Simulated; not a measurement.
## Cu: the effect of functional

Cu:

```
Cu
1.0
    -1.42329    1.42329    1.35748
     1.42329   -1.42329    1.35748
     1.42329    1.42329   -1.35748
Cu
1
Cartesian
  0.0000 0.0000 0.0000
```

This isn't the form of Cu at room conditions, which is fcc.

The cell isn't the ideal one: volume scaled by 0.96.

Alike in all runs:

```yaml
Program: an electronic-structure code
Task: single point
Potentials_or_basis: all-electron LAPW, scalar-relativistic
Cutoff: 332 eV (chosen from the basis error)
Basis_error_allowed: 0.001 eV/atom
k_mesh: 13 × 13 × 13
Occupations: fermi-dirac, width 0.05 eV
Spin: no spin polarisation
```

```csv
functional,pressure (GPa)
LDA,-1.2
PBEsol,5.8
r2SCAN,?
```

Q: What does the run with functional r2SCAN give?

A: Pressure 7.5 GPa.

Wall time of the runs: LDA single point, 12 s; PBEsol single point, 12 s; r2SCAN single point, 14 s. They ran on one thread of Arm Neoverse V1. This isn't a like-for-like benchmark. The hosts were shared with other jobs. The program was a development build.
